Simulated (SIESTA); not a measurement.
The system is Cs.

```
CELL_PARAMETERS angstrom
0.00000 3.94834 3.94834
3.94834 0.00000 3.94834
3.94834 3.94834 0.00000
ATOMIC_POSITIONS crystal
Cs 0.00000 0.00000 0.00000
```

This isn't the form of Cs at room conditions, which is bcc.

| Item | Value |
| --- | --- |
| Program | SIESTA 5.4.2 |
| Task | single point |
| Functional | PBE |
| Potentials or basis | PseudoDojo 0.4 standard (PBE files) |
| Basis | DZP (energy shift 0.003 Ry; two zetas on semicore shells; d shell added on Cs) |
| Grid cutoff | 500 Ry |
| Energy shift | 0.003 Ry |
| k mesh | 6 × 6 × 6 |
| Occupations | fermi-dirac, width 0.05 eV |
| Spin | no spin polarisation |

On this cell: pressure -0.2 GPa; band gap on the k mesh none (metal or under the smearing width).

The same run follows on a disturbed copy (cell strained at random at fixed volume):

```
Cs
1.0
    -0.08302    3.90916    3.94833
     3.89277   -0.06126    3.92656
     3.90271    3.89733   -0.07120
Cs
1
Direct
  0.00376 0.01010 0.99593
```

Question: What changes?

Answer: The energy (extrapolated to zero smearing) moves by +0.5 meV/atom; pressure -0.2 GPa; band gap on the k mesh none (metal or under the smearing width).

Caveats: the basis of atomic orbitals isn't converged, which shifts pressures, moduli and gaps.

Of two timed runs behind this (PBE single point), the shorter took 8.2 s of wall time and the longer 8.3 s, on one thread of Arm Neoverse V1. Launch command: `siesta < Cs.fdf > Cs.out 2>&1`. The hosts were shared with other jobs, which can slow a run.
